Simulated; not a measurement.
# InSnTe2 (R-3m): a series of runs, part 2 of 2

The steps go on from the part before.

## Step 3: Phonons, PBEsol

Contents of input.yaml:

```yaml
crystal:
  lattice:
    - [2.2324307581, 1.2888944991, 7.2283403841]
    - [-2.2324307581, 1.2888944991, 7.2283403841]
    - [0.0, -2.5777889983, 7.2283403841]
  atoms:
    - { symbol: Te, position: [0.25087721, 0.25087721, 0.25087721] }
    - { symbol: Te, position: [0.74912279, 0.74912279, 0.74912279] }
    - { symbol: Sn, position: [0.5, 0.5, 0.5] }
    - { symbol: In, position: [0.0, 0.0, 0.0] }
kpoints:
  mp_grid: { grid: [7, 7, 7] }
scf:
  occupations: { method: fermi_dirac, width: 0.05 }
hamiltonian:
  xc: pbesol
  pseudopotentials: { kind: all_electron, lapw: { basis_error: 0.002 } }
output: {}
phonons:
  method: fd
  supercell: [1, 1, 1]
```

Potentials or basis: all-electron LAPW, scalar-relativistic.

Started as:

```
$ dft run input.yaml --threads 2 --pin off --max-ram 8192MiB --backend cpu --events-out ev --progress --plain --runs-dir out
```

The log of the run:

```text
Warning: RAYON_NUM_THREADS=2 ignored (pool sized by the plan → 2); use --threads N
LAPW: plane waves up to 7.038 Å⁻¹, error target 2.0e-3 eV per atom; small_component_spin mean_spin; In in spheres of 1.542 Å, 21 of its electrons in bands, Dirac shells []; Sn in spheres of 1.542 Å, 22 of its electrons in bands, Dirac shells []; Te in spheres of 1.501 Å, 24 of its electrons in bands, Dirac shells [] (how accurate: hamiltonian.pseudopotentials.lapw.basis_error, Limitations)
Engine: dft, aarch64-unknown-linux-gnu
Pseudopotentials: kind: all_electron
Pseudopotential: Te, LAPW, valence charge 24, lapw/all_electron/scalar/gaussian/Te, Koelling and Harmon's equation, gaussian nucleus
Pseudopotential: Sn, LAPW, valence charge 22, lapw/all_electron/scalar/gaussian/Sn, Koelling and Harmon's equation, gaussian nucleus
Pseudopotential: In, LAPW, valence charge 21, lapw/all_electron/scalar/gaussian/In, Koelling and Harmon's equation, gaussian nucleus
Functional definition: PBEsol
  exchange = pbesol_x
  correlation = pbesol_c
Crystal: 4 atoms, lattice volume = 124.792 Å³
Basis set: ecut = 188.74361078032422 eV, 707 PW (Γ), FFT grids on a1−a3, a2−a3, a3, exchange–correlation at level 2
Bands: 55, of which v1, the nominal top of the filled ones, is band 46 counted from 1 (45 counted from 0)
Symmetry: 12 space group operations
k-points: 44 of 343
Non-local potential: Te, projectors of the file, none
Non-local potential: Sn, projectors of the file, none
Non-local potential: In, projectors of the file, none
Initial density: superposition of atomic densities (chi_scale 0.1, normalization cell, long waves kept (reshape's long-wave potential 0.09 eV rms))
Initial wavefunctions: plane waves of lowest kinetic energy (no species holds an atomic orbital)
Functional: x = pbesol(κ = 0.804, μ = 0.12345679012345678), c = pbesol(β = 0.046)
iter 1 solved again at ethr=3.80e-4 eV; its pass at ethr=1.00e-1 eV (dr2=3.46e-1 eV) is discarded
SCF iter   1: F=—  HF=-697601.650402 eV  |F-HF|=—  |Δ(HF+E_count)|=         —  Δρ=1.17e-2  dr2=3.47e-1  ethr=3.80e-4  ⟨swp⟩=3.0  Hψ=15344  notcnv=0
preconditioner: auto → LDOS  [metal: Δε(μ)=0.023 eV  Ē_g=15.583 eV  σ=0.050 eV  W_gap=0.12  n_scr=28 (ndim 8)  ℏωp=20.8 eV  f_vac=0.034  D(μ)=2.36/eV (n_scr^D=16)  β→1.0]
SCF iter   2: F=—  HF=-697601.553916 eV  |F-HF|=—  |Δ(HF+E_count)|=   9.65e-2  Δρ=3.00e-3  dr2=4.57e-2  ethr=3.80e-4  ⟨swp⟩=2.1  Hψ=7484  notcnv=0
SCF iter   3: F=—  HF=-697601.556620 eV  |F-HF|=—  |Δ(HF+E_count)|=   2.70e-3  Δρ=1.72e-3  dr2=8.18e-3  ethr=5.02e-5  ⟨swp⟩=2.4  Hψ=7435  notcnv=0
SCF iter   4: F=—  HF=-697601.537485 eV  |F-HF|=—  |Δ(HF+E_count)|=   1.91e-2  Δρ=4.83e-4  dr2=1.40e-3  ethr=8.99e-6  ⟨swp⟩=2.7  Hψ=7117  notcnv=0
iter 5 solved again at ethr=5.03e-8 eV; its pass at ethr=1.54e-6 eV (dr2=4.58e-5 eV) is discarded
SCF iter   5: F=—  HF=-697601.537089 eV  |F-HF|=—  |Δ(HF+E_count)|=   3.95e-4  Δρ=1.19e-4  dr2=4.57e-5  ethr=5.03e-8  ⟨swp⟩=2.0  Hψ=11994  notcnv=0
[... 44 lines left out ...]
SCF iter   3: F=—  HF=-697601.537056 eV  |F-HF|=—  |Δ(HF+E_count)|=   8.12e-6  Δρ=1.98e-5  dr2=1.67e-6  ethr=1.85e-9  ⟨swp⟩=2.0  Hψ=27623  notcnv=0
SCF iter   4: F=—  HF=-697601.537055 eV  |F-HF|=—  |Δ(HF+E_count)|=   9.26e-7  Δρ=4.90e-6  dr2=7.18e-8  ethr=1.84e-9  ⟨swp⟩=2.0  Hψ=16083  notcnv=0
SCF iter   5: F=—  HF=-697601.537055 eV  |F-HF|=—  |Δ(HF+E_count)|=  6.98e-10  Δρ=1.35e-6  dr2=7.14e-9  ethr=7.89e-11  ⟨swp⟩=2.0  Hψ=16083  notcnv=0
SCF iter   6: F=—  HF=-697601.537055 eV  |F-HF|=—  |Δ(HF+E_count)|=   8.27e-9  Δρ=5.32e-7  dr2=7.38e-10  ethr=7.84e-12  ⟨swp⟩=2.0  Hψ=16083  notcnv=0
SCF iter   7: F=-697601.537055 eV  HF=-697601.537055 eV  |F-HF|=0.00e0  |Δ(HF+E_count)|=    0.00e0  Δρ=1.62e-7  dr2=5.36e-11  ethr=5.28e-12 (applied; sched 1.00e-12)  ⟨swp⟩=2.0  Hψ=16083  notcnv=0
SCF 5 converged in 7 iterations: F = -697601.537055 eV  dr2 = 5.36e-11
SCF converged after 9 iterations
Free energy (F): -697601.537038 eV
Harris-Foulkes:  -697601.537038 eV  (|F-HF|=6.98e-10)
Internal energy: -697601.518507 eV  (E = F + TS)
E sigma→0 (E₀):  -697601.527773 eV
Entropy (-TS):   -0.018530 eV (-4.633 meV/atom)
Fermi energy:    11.291393 eV
--- Per-component energies (eV) ---
  E_band       = -3543.849001
  E_kinetic    = 734900.751177
  E_xc         = -18124.280989
  E_electrostatic = -1414377.988695  (all electrons and nuclei)
  E_smearing   = -0.018530  (= −TS)
  E_closure    = 0.000000  (closes the sum)
  E_atoms      = -697586.259306  (free atoms, spherical and without spin; not in F)
  Σ components = -697601.537038   (vs F -697601.537038, Δ=0.00e0)
  Basis errors (estimates in eV, not in F): energy 6.4e-4 per atom: plane waves 6.1e-4 (3.5e-4 summed), levels above the bands 2.0e-57, relativity 1.7e-8, radial functions 2.8e-5, core shells 6.5e-9; eigenvalues (radial functions only) 1.6e-6; not estimated: angular momenta, meshes, grids; target (lapw.basis_error) 2.0e-3; muffin-tin radii In 1.542 Å, Sn 1.542 Å, Te 1.501 Å
--- Forces (eV/Å), atoms counted from 1 ---
  atom   1  Te     0.00000000     0.00000000    -0.02437423
  atom   2  Te     0.00000000    -0.00000000     0.02437423
  atom   3  Sn     0.00000000     0.00000000    -0.00000000
  atom   4  In     0.00000000     0.00000000     0.00000000
  max |Σ_I F_I| component: 6.94e-18 eV/Å
--- Band table (eV; the first three rows and the last of 44) ---
  k-point 0: bands = ["-147.8042", "-147.8042", "-117.9604", "-103.8420", "-97.9086", "-97.9086", "-97.9086", "-97.9086", "-97.9031", "-97.9031", "-73.7943", "-73.7935", "-73.7935", "-62.3676", "-62.3653", "-62.3653", "-25.3488", "-25.3488", "-25.3487", "-25.3487", "-25.3440", "-25.3440", "-25.3429", "-25.3429", "-25.3407", "-25.3404", "-10.1086", "-10.1086", "-10.1003", "-10.0970", "-10.0970", "-3.0502", "-3.0502", "-3.0191", "-3.0070", "-3.0070", "-0.9491", "0.2214", "4.0005", "8.0190", "9.7243", "9.7243", "9.7986", "10.0129", "10.0129", "12.0410", "12.5844", "12.6223", "12.6223", "15.8066", "15.9447", "15.9447", "16.6990", "16.6990", "16.8012"]
  k-point 1: bands = ["-147.8042", "-147.8042", "-117.9604", "-103.8420", "-97.9086", "-97.9086", "-97.9086", "-97.9086", "-97.9031", "-97.9031", "-73.7943", "-73.7935", "-73.7935", "-62.3676", "-62.3653", "-62.3653", "-25.3489", "-25.3487", "-25.3487", "-25.3486", "-25.3439", "-25.3439", "-25.3430", "-25.3430", "-25.3406", "-25.3403", "-10.1102", "-10.1079", "-10.0995", "-10.0972", "-10.0962", "-3.0648", "-3.0478", "-3.0162", "-3.0087", "-3.0049", "-0.8005", "0.3099", "4.1569", "7.1252", "8.7158", "9.5019", "9.6874", "9.7149", "10.7026", "11.1997", "13.0593", "13.1557", "14.0714", "15.1109", "15.5014", "15.6571", "16.3007", "17.4034", "17.4378"]
  k-point 2: bands = ["-147.8042", "-147.8042", "-117.9604", "-103.8420", "-97.9086", "-97.9086", "-97.9086", "-97.9086", "-97.9031", "-97.9031", "-73.7943", "-73.7935", "-73.7935", "-62.3676", "-62.3653", "-62.3653", "-25.3489", "-25.3487", "-25.3483", "-25.3483", "-25.3439", "-25.3437", "-25.3433", "-25.3431", "-25.3404", "-25.3402", "-10.1140", "-10.1070", "-10.0993", "-10.0960", "-10.0939", "-3.0981", "-3.0444", "-3.0160", "-3.0051", "-2.9984", "-0.3845", "0.4916", "4.3933", "6.1437", "7.2512", "9.0506", "9.2840", "9.3691", "10.1714", "11.1714", "13.3390", "14.0284", "14.3930", "15.1258", "15.4635", "16.0746", "16.9097", "17.6596", "18.7975"]
  k-point 43: bands = ["-147.8042", "-147.8042", "-117.9604", "-103.8420", "-97.9086", "-97.9086", "-97.9086", "-97.9086", "-97.9031", "-97.9031", "-73.7943", "-73.7935", "-73.7935", "-62.3676", "-62.3653", "-62.3653", "-25.3488", "-25.3488", "-25.3486", "-25.3486", "-25.3437", "-25.3436", "-25.3433", "-25.3433", "-25.3405", "-25.3404", "-10.1102", "-10.1079", "-10.0995", "-10.0972", "-10.0962", "-3.0656", "-3.0478", "-3.0158", "-3.0088", "-3.0050", "-0.4208", "-0.2548", "4.9741", "6.3670", "8.6997", "9.1643", "9.3396", "10.1919", "10.9242", "12.0712", "12.8072", "13.0547", "13.2695", "15.0747", "15.3284", "15.6146", "16.0194", "17.2875", "17.5975"]
--- Phonons: 4 displaced members + reference (amplitude 0.01 Å, Σ member SCF iterations 25) ---
  symmetry images taken by strict's conditions (phonons.symmetry_images: auto; settled by no image being taken that strict refuses)
  ASR residual: 5.602e-4 → 0.000e0 eV/Å²; symmetrization residual: 1.650e-4 eV/Å²
  largest component of a force at the reference: 2.4e-2 eV/Å
  ASR residual per site (eV/Å²): 8.16e-5 8.16e-5 8.16e-5 5.60e-4
  Γ frequencies (cm⁻¹): 0.00 0.00 0.00 64.34 64.34 70.19 75.21 75.21 89.34 89.34 95.64 116.66
  density of states and harmonic sums: on the 16×16×16 q-mesh, interpolated from the force constants of a 1×1×1 supercell (no non-analytic term)
  largest difference from the sums on the solved wave vectors: F 7.30e-1 eV, S 9.88e-4 and C_V 2.58e-4 eV/K
  zero-point energy: 0.052540 eV/cell   skipped modes (ω ≤ 0): 3   left out of the sums: 6.10e-5 of the cell's modes: C_V's classical limit lies that fraction below 3 k_B per atom; for a crystal, a wire or a layer, F and S can be off by more, and a phonons.interpolated_qmesh denser along its periods is the remedy for the sampling
```

phdos.tsv:

```text
# omega_inv_cm	omega_thz	g_bin_mean(omega)[modes/inv_cm]
# format = dft-phdos/2
# interpolated_qmesh = 16 16 16
# force_constants_supercell = 1 1 1
# lo_to_splitting: not included (the non-analytic LO-TO correction is not applied to the interpolated dynamical matrix; polar crystals: no LO-TO splitting at GAMMA, and LO and other optical branches, acoustic branches and sound speeds, and with them the density of states and the thermodynamics, can be off between the wave vectors that the force constants were sampled on, most near GAMMA; a larger extent of the force constants narrows that region and is not shown to mend the acoustic slopes)
# g_bin_mean(omega): the modes in a bin one row spacing wide, centred on omega, divided by that spacing. A flat band (one whose frequency is the same at every q-point) is counted whole in the row whose bin holds it (on the edge of two bins, in the lower row). The modes of the run's own cell are the sum of g_bin_mean times the row spacing in inv_cm (a plain sum, not the trapezoid rule); for a one-atom cell on a GAMMA-only q-mesh every row is zero, so that sum is 0, not 3
0.000000	0.000000	2.707838e-8
0.233329	0.006995	7.040378e-7
0.466658	0.013990	2.653681e-6
0.699987	0.020985	5.903087e-6
0.933317	0.027980	1.045225e-5
1.166646	0.034975	1.630118e-5
[... 493 lines left out ...]
116.431251	3.490521	2.144282e-3
116.664581	3.497516	8.287117e-5
```

It took 5.7 min on 2 threads of Arm Neoverse V1, shared host; peak memory 0.92 GiB.

Results:

| Quantity | Value |
| --- | --- |
| Free energy | -697601.5370 eV |
| Largest force | 0.024 eV/Å |
| Band gap on the k mesh | none (metal or under the smearing width) |
| Highest phonon frequency at Γ | 117 cm⁻¹ |

Forces on the atoms (eV/Å):
```
Te   0.000  0.000 -0.024
Te   0.000  0.000  0.024
Sn   0.000  0.000  0.000
In   0.000  0.000  0.000
```

Levels at points of the mesh, in eV from the Fermi level:
| k point | band 42 | band 43 | band 44 | band 45 | band 46 | band 47 | band 48 | band 49 |
| --- | --- | --- | --- | --- | --- | --- | --- | --- |
| (0.00, 0.00, 0.00) | -1.57 | -1.49 | -1.28 | -1.28 | 0.75 | 1.29 | 1.33 | 1.33 |

Phonon frequencies in cm⁻¹ (negative: imaginary):
```csv
q point,frequencies
"(0.000, 0.000, 0.000)",0 0 0 64 64 70 75 75 89 89 96 117
```

Caveat: a metal's response needs a denser mesh. Spin-orbit coupling is left out, which matters for the levels of Te.
